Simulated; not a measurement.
**SiC (F-43m): Sn in place of Si**

What happens around Sn in place of Si in SiC (F-43m)? The defect sits in a supercell of 54 host atoms, whose cell is held.

Program: an electronic-structure code. Level of theory: DFT PBE, scalar-relativistic, plane waves, PAW. These are calculated values, not measurements.

2 further runs of the same task are left out: 2 set aside as unsound or not needed.

**1. The system as given**

The cell holds 54 atoms (C27Si26Sn): a = 9.291 Å, b = 9.291 Å, c = 9.291 Å, α = 60.00°, β = 60.00°, γ = 60.00°.

The coordinates of this cell stand in the input of its own run.

The host was relaxed before at PBE: a = 4.380 Å, b = 4.380 Å, c = 4.380 Å, α = 90.00°, β = 90.00°, γ = 90.00° (conventional cell), 10.501 Å³/atom.

Places, in fractions of the supercell: Sn in place of Si at (0.083, 0.083, 0.083). The start keeps the symmetry of the ideal site.

Earlier runs gave the host's free energy in this supercell, -23953.037 eV, its gap, 1.37 eV.

**2. Charge 0, atoms relaxed**

input.yaml

```yaml
crystal:
  lattice:
    - [0.0, 6.5695889114, 6.5695889114]
    - [6.5695889114, 0.0, 6.5695889114]
    - [6.5695889114, 6.5695889114, 0.0]
  atoms:
    - { symbol: Sn, position: [0.0833333333, 0.0833333333, 0.0833333333] }
    - { symbol: Si, position: [0.0833333333, 0.0833333333, 0.4166666667] }
    - { symbol: Si, position: [0.0833333333, 0.0833333333, 0.75] }
    - { symbol: Si, position: [0.0833333333, 0.4166666667, 0.0833333333] }
    - { symbol: Si, position: [0.0833333333, 0.4166666667, 0.4166666667] }
    - { symbol: Si, position: [0.0833333333, 0.4166666667, 0.75] }
    - { symbol: Si, position: [0.0833333333, 0.75, 0.0833333333] }
    - { symbol: Si, position: [0.0833333333, 0.75, 0.4166666667] }
    - { symbol: Si, position: [0.0833333333, 0.75, 0.75] }
    - { symbol: Si, position: [0.4166666667, 0.0833333333, 0.0833333333] }
    - { symbol: Si, position: [0.4166666667, 0.0833333333, 0.4166666667] }
    - { symbol: Si, position: [0.4166666667, 0.0833333333, 0.75] }
    - { symbol: Si, position: [0.4166666667, 0.4166666667, 0.0833333333] }
    - { symbol: Si, position: [0.4166666667, 0.4166666667, 0.4166666667] }
    - { symbol: Si, position: [0.4166666667, 0.4166666667, 0.75] }
    - { symbol: Si, position: [0.4166666667, 0.75, 0.0833333333] }
    - { symbol: Si, position: [0.4166666667, 0.75, 0.4166666667] }
    - { symbol: Si, position: [0.4166666667, 0.75, 0.75] }
    - { symbol: Si, position: [0.75, 0.0833333333, 0.0833333333] }
    - { symbol: Si, position: [0.75, 0.0833333333, 0.4166666667] }
    - { symbol: Si, position: [0.75, 0.0833333333, 0.75] }
    - { symbol: Si, position: [0.75, 0.4166666667, 0.0833333333] }
    - { symbol: Si, position: [0.75, 0.4166666667, 0.4166666667] }
    - { symbol: Si, position: [0.75, 0.4166666667, 0.75] }
    - { symbol: Si, position: [0.75, 0.75, 0.0833333333] }
    - { symbol: Si, position: [0.75, 0.75, 0.4166666667] }
    - { symbol: Si, position: [0.75, 0.75, 0.75] }
    - { symbol: C, position: [0.3333333333, 0.0, 0.0] }
    - { symbol: C, position: [0.3333333333, 0.0, 0.3333333333] }
    - { symbol: C, position: [0.3333333333, 0.0, 0.6666666667] }
    - { symbol: C, position: [0.3333333333, 0.3333333333, 0.0] }
    - { symbol: C, position: [0.3333333333, 0.3333333333, 0.3333333333] }
    - { symbol: C, position: [0.3333333333, 0.3333333333, 0.6666666667] }
    - { symbol: C, position: [0.3333333333, 0.6666666667, 0.0] }
    - { symbol: C, position: [0.3333333333, 0.6666666667, 0.3333333333] }
    - { symbol: C, position: [0.3333333333, 0.6666666667, 0.6666666667] }
    - { symbol: C, position: [0.6666666667, 0.0, 0.0] }
    - { symbol: C, position: [0.6666666667, 0.0, 0.3333333333] }
    - { symbol: C, position: [0.6666666667, 0.0, 0.6666666667] }
    - { symbol: C, position: [0.6666666667, 0.3333333333, 0.0] }
    - { symbol: C, position: [0.6666666667, 0.3333333333, 0.3333333333] }
    - { symbol: C, position: [0.6666666667, 0.3333333333, 0.6666666667] }
    - { symbol: C, position: [0.6666666667, 0.6666666667, 0.0] }
    - { symbol: C, position: [0.6666666667, 0.6666666667, 0.3333333333] }
    - { symbol: C, position: [0.6666666667, 0.6666666667, 0.6666666667] }
    - { symbol: C, position: [0.0, 0.0, 0.0] }
    - { symbol: C, position: [0.0, 0.0, 0.3333333333] }
    - { symbol: C, position: [0.0, 0.0, 0.6666666667] }
    - { symbol: C, position: [0.0, 0.3333333333, 0.0] }
    - { symbol: C, position: [0.0, 0.3333333333, 0.3333333333] }
    - { symbol: C, position: [0.0, 0.3333333333, 0.6666666667] }
    - { symbol: C, position: [0.0, 0.6666666667, 0.0] }
    - { symbol: C, position: [0.0, 0.6666666667, 0.3333333333] }
    - { symbol: C, position: [0.0, 0.6666666667, 0.6666666667] }
  host:
    lattice:
      - [0.0, 2.1898629705, 2.1898629705]
      - [2.1898629705, 0.0, 2.1898629705]
      - [2.1898629705, 2.1898629705, 0.0]
    atoms:
      - { symbol: Si, position: [0.25, 0.25, 0.25] }
      - { symbol: C, position: [0.0, 0.0, 0.0] }
basis:
  ecutwfc: 420
  xc_grid: 2
kpoints:
  mp_grid: { grid: [2, 2, 2], shift: [0.0, 0.0, 0.0] }
hamiltonian:
  xc: pbe
scf:
  occupations: { method: gaussian, width: 0.02 }
output:
  forces: true
  stress: false
  eigenvalues: true
  charged_corrections: { defect_position: [0.08333333, 0.08333333, 0.08333333] }
relax:
  adjacent_minimum: "off"
  f_tol: 0.03
  max_steps: 40
```

Launch:

```bash
dft run input.yaml --threads 8 --pin off --max-ram 16384MiB --backend cpu --events-out ev --progress --plain --runs-dir out
```

The log of the run (excerpt; [...] marks lines left out):

```text
Warning: RAYON_NUM_THREADS=8 ignored (pool sized by the plan → 8); use --threads N
[...]
Pseudopotentials: kind: paw
Pseudopotential: Sn, paw, valence charge 14, recommended cutoff 420 eV (normal), Sn.paw
Pseudopotential: Si, paw, valence charge 4, recommended cutoff 420 eV (normal), Si.paw
Pseudopotential: C, paw, valence charge 4, recommended cutoff 420 eV (normal), C.paw
Functional definition: PBE
[...]
Crystal: 54 atoms, lattice volume = 567.080 Å³
Basis set: ecut = 420 eV, 11017 PW (Γ), exchange–correlation on 128×128×128 points (8 copies of the dense FFT grid, shifted against one another)
Bands: 167, of which v1, the nominal top of the filled ones, is band 113 counted from 1 (112 counted from 0)
Symmetry: 24 space group operations
Space group: F-43m (ITA 216), of the structure as read, at distance tolerance 8.3e-5 Å
k-points: 3 of 8
[...]
SCF iter   1: F=—  HF=-29336.100144 eV  |F-HF|=—  |Δ(HF+E_count)|=         —  Δρ=2.67e-3  dr2=1.09e-1  ethr=1.77e-3  ⟨swp⟩=7.0  Hψ=2393  notcnv=0  defer=32
[...]
relax step   1: F+E_penalty+E_count = -29336.08028292 eV  Δ(F+E_penalty+E_count) = +0.000e0 eV  max|allowed force component| = 3.697e0 eV/Å  Δτ_max = 0.0000 Å  (6 SCF iters, dr2 threshold 2.25e-5 eV, accepted)
[...]
relax step   4: F+E_penalty+E_count = -29338.27691587 eV  Δ(F+E_penalty+E_count) = -4.875e-2 eV  max|allowed force component| = 2.807e-2 eV/Å  Δτ_max = 0.0127 Å  (5 SCF iters, dr2 threshold 1.23e-5 eV, accepted)
[...]
relax step   5: F+E_penalty+E_count = -29338.27691610 eV  Δ(F+E_penalty+E_count) = -2.377e-7 eV  max|allowed force component| = 2.812e-2 eV/Å  Δτ_max = 0.0000 Å  (3 SCF iters, accepted)
SCF converged after 3 iterations
Free energy (F): -29338.276916 eV
[...]
E sigma→0 (E₀):  -29338.276916 eV
Fermi energy:    10.344417 eV
[...]
--- Forces (eV/Å), atoms counted from 1 ---
  atom   1  Sn    -0.00000000     0.00000000    -0.00000000
  atom   2  Si     0.00036629     0.00036629     0.00348178
  atom   3  Si    -0.00036629    -0.00036629     0.00348178
  atom   4  Si     0.00036629     0.00348178     0.00036629
  atom   5  Si     0.00402374    -0.00402374    -0.00402374
  atom   6  Si    -0.00348178    -0.00036629     0.00036629
  atom   7  Si    -0.00036629     0.00348178    -0.00036629
  atom   8  Si    -0.00348178     0.00036629    -0.00036629
[...]
```

**3. The output, continued: Sn_Si, charge +0, atoms relaxed at the host's cell**

The log, continued (excerpt; [...] marks lines left out):

```text
  atom  29  C      0.00359032    -0.01126491     0.00359032
  atom  30  C      0.01126491    -0.00359032     0.00359032
  atom  31  C      0.00359032     0.00359032    -0.01126491
  atom  32  C      0.00000000    -0.00000000    -0.00000000
  atom  33  C     -0.00359032    -0.00359032    -0.01126491
  atom  34  C      0.01126491     0.00359032    -0.00359032
  atom  35  C     -0.00359032    -0.01126491    -0.00359032
  atom  36  C     -0.00635884     0.00635884     0.00635884
[...]
--- Band table (eV) ---
[...]
--- Relaxed structure (5 steps of the walk, 5 accepted, 0 SCFs on fresh bases) ---
  F+E_penalty+E_count = -29338.27691610 eV   max|allowed force component| = 2.812e-2 eV/Å
  atoms:
    - { symbol: Sn, position: [0.08333333333333336, 0.08333333333333336, 0.08333333333333336] }
    - { symbol: Si, position: [0.08264601739526374, 0.08264601739526374, 0.4206423887393453] }
[...]
    - { symbol: C, position: [0.6666903214900025, 0.6666903214900025, 0.33326236886332583] }
    - { symbol: C, position: [0.6666903214900025, 0.6666903214900025, 0.6666903214900025] }
    - { symbol: C, position: [-0.008185440332730231, -0.008185440332730231, -0.008185440332730231] }
    - { symbol: C, position: [-0.008185440332730231, -0.008185440332730231, 0.35788965433152403] }
    - { symbol: C, position: [-8.283075888124248e-5, -8.283075888124248e-5, 0.6667494974255479] }
    - { symbol: C, position: [-0.00818544033273022, 0.35788965433152403, -0.00818544033273022] }
    - { symbol: C, position: [9.590014057669904e-5, 0.3331409084554362, 0.3331409084554362] }
    - { symbol: C, position: [9.590014057675456e-5, 0.33314090845543615, 0.6669556162818843] }
    - { symbol: C, position: [-8.283075888126934e-5, 0.6667494974255479, -8.283075888126934e-5] }
    - { symbol: C, position: [9.590014057675456e-5, 0.6669556162818842, 0.33314090845543615] }
    - { symbol: C, position: [-8.283075888126934e-5, 0.6667494974255479, 0.6667494974255479] }
```

Run time: 15 s. Hardware: 8 threads of Arm Neoverse V2, shared host; peak memory 1.8 GiB.

The steps of the relaxation:

| step | energy from step 1 (eV/cell) | largest force component (eV/Å) |
| --- | --- | --- |
| 1 | 0.0000 | 3.6968 |
| 2 | -2.0737 | 0.5779 |
| 3 | -2.1479 | 0.4442 |
| 4 | -2.1966 | 0.0281 |
| 5 | -2.1966 | 0.0281 |

Step 1 is the start. Step 5 solves the same geometry again.

The largest move, 0.19 Å, is shared by several atoms, C46 among them.

It ends with free energy -29338.277 eV, gap on the mesh 1.33 eV.

**4. The neighbours**

| state | neighbours of the first change (round the atom where it ends) | largest move from the ideal sites (Å) | cell moment (μB) | gap on the mesh (eV) |
| --- | --- | --- | --- | --- |
| ideal sites | 4 C at 1.90 Å |  | 0.00 |  |
| charge 0 | 4 C at 2.08 Å | 0.19 | 0.00 | 1.33 |

**5. Results**

```
                 quantity    value
formation energy, neutral  3.12 eV
    largest move, neutral   0.19 Å
```

In words: With atoms taken from and given to the elements' standard states, the neutral defect costs 3.12 eV; that is one limit of the chemical potentials, and it holds no correction for gases. In the neutral cell the 4 nearest neighbours move out by 0.19 Å on average. A cell of 54 atoms is small: the defect feels its images, and no test of size was made.
